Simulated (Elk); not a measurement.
**Energy loss in Ca (Pm-3m) at finite momentum**

```yaml
crystal:
  lattice:
    - [2.61500, 0.00000, 0.00000]
    - [0.00000, 2.61500, 0.00000]
    - [0.00000, 0.00000, 2.61500]
  atoms:
    - { symbol: Ca, position: [0.00000, 0.00000, 0.00000] }
```

The conventional cell has a = 2.615 Å, b = 2.615 Å, c = 2.615 Å, α = 90.00°, β = 90.00°, γ = 90.00°. Ca (atom 1) has 6 Ca at 2.62 Å as nearest neighbours.

Level of theory, where no other is named: LDA, all-electron APW+lo in Elk 11.2.3 with local patches, scalar-relativistic. k mesh 10×10×10, line width of 0.136 eV, RKmax 7.5. Cell and positions are as listed in the database, not relaxed. The structure is one entry of a database and needn't be the stable phase.

Random-phase approximation with local fields up to 2.2 bohr⁻¹ and an energy cutoff (emaxrf) of 41 eV, q along [110], window to 30 eV, curves smoothed by a further Gaussian of 0.3 eV.

(1) Where does the highest loss peak inside the window lie at each momentum transfer?

(2) Tabulate −Im 1/ε(q, E).

Answers

(1) 

```csv
q (Å⁻¹),peak (eV),height
0.340,11.43,2.03
0.680,11.20,1.37
1.019,10.45,1.02
```

The highest peak can change from one feature to another as q grows.

(2) 

```csv
E (eV),q = 0.34,q = 0.68,q = 1.02
0.8,0.018,0.011,0.013
1.4,0.039,0.026,0.034
2.0,0.056,0.051,0.053
2.6,0.064,0.078,0.090
3.2,0.078,0.102,0.150
3.8,0.111,0.163,0.187
4.4,0.157,0.195,0.197
5.0,0.198,0.164,0.189
5.6,0.212,0.183,0.148
6.2,0.212,0.232,0.172
6.8,0.244,0.229,0.183
7.4,0.258,0.219,0.210
8.0,0.277,0.309,0.234
8.6,0.306,0.343,0.277
9.2,0.401,0.464,0.414
9.8,0.549,0.581,0.697
10.4,0.819,0.924,1.022
11.0,1.629,1.328,0.770
11.6,1.961,1.186,0.568
12.2,1.248,0.694,0.411
12.8,1.278,0.781,0.394
13.4,1.416,0.854,0.473
14.0,1.484,1.161,0.609
14.6,1.086,1.168,0.793
15.2,0.556,0.875,0.672
15.8,0.355,0.594,0.588
16.4,0.239,0.405,0.544
17.0,0.201,0.277,0.552
17.6,0.148,0.247,0.431
18.2,0.127,0.183,0.310
18.8,0.114,0.155,0.227
19.4,0.102,0.167,0.203
20.0,0.093,0.162,0.239
20.6,0.090,0.118,0.199
21.2,0.126,0.116,0.157
21.8,0.191,0.150,0.149
22.4,0.325,0.218,0.174
23.0,0.403,0.337,0.211
23.6,0.530,0.449,0.330
24.2,0.623,0.569,0.454
24.8,0.529,0.522,0.439
25.4,0.602,0.598,0.594
26.0,0.575,0.554,0.541
26.6,0.494,0.426,0.405
27.2,0.415,0.430,0.443
27.8,0.406,0.472,0.454
28.4,0.338,0.377,0.389
29.0,0.256,0.319,0.339
29.6,0.236,0.308,0.393
```

Limits of these numbers: this read-out of Elk was held against a second program or published values on a few crystals only; spectra summed at the mesh points alone; local fields cut at few waves; the k mesh is coarse, so small wiggles aren't features, and a higher peak can lie above the window.

Time and hardware: 3 timed runs behind this needed 42 s of wall time each, on one thread of Arm Neoverse V1. Launch command: `OMP_NUM_THREADS=1 elk`. The hosts were shared with other jobs, which can slow a run.
